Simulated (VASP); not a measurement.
# Vacuum levels of a slab or layer: SCF threshold EDIFF (eV) in 9 materials

VASP 6.6.1, vacuum levels of a slab or layer with PBE. Wanted: face levels within 0.04 eV; energy within 2 meV/atom; forces within 0.02 eV/Å.

Each entry is the loosest tested value from which on all tighter ones lie within half of the tolerance of the tightest run of that material's series.

| Material | Face levels: SCF threshold EDIFF (eV) | Energy: SCF threshold EDIFF (eV) | Forces: SCF threshold EDIFF (eV) |
|---|---|---|---|
| HfO₂ (slab) | 1e-6 | ≤ 0.001 | 1e-6 |
| ZnO (slab) | 1e-5 | ≤ 0.001 | 1e-5 |
| CdTe (slab) | 1e-5 | ≤ 0.001 | 1e-5 |
| InAs (slab) | 1e-5 | ≤ 0.001 | 0.0001 |
| InP (slab) | 0.0001 | ≤ 0.001 | 0.0001 |
| GaAs (slab) | 0.0001 | ≤ 0.001 | ≤ 0.001 |
| HgTe (slab) | 0.0001 | ≤ 0.001 | ≤ 0.001 |
| SiC (slab) | 0.0001 | ≤ 0.001 | 1e-5 |
| HgSe (slab) | 0.0001 | ≤ 0.001 | 0.0001 |

A ≤ means that even the loosest run tried was enough; a > means that the value before the tightest run was still off, so the need isn't settled.

In 9 of the 9 materials the face levels asks for a tighter value than the energy.

Time and hardware: 9 timed runs behind this (PBE relaxation; inputs of 4 to 8 atoms) needed 14 to 77 min of wall time each (median 20 min), on 4 MPI ranks of various AMD EPYC and Intel Xeon processors. Launch command: `mpirun -np 4 vasp_std > vasp.out`. The hosts were shared, so the times are rough.
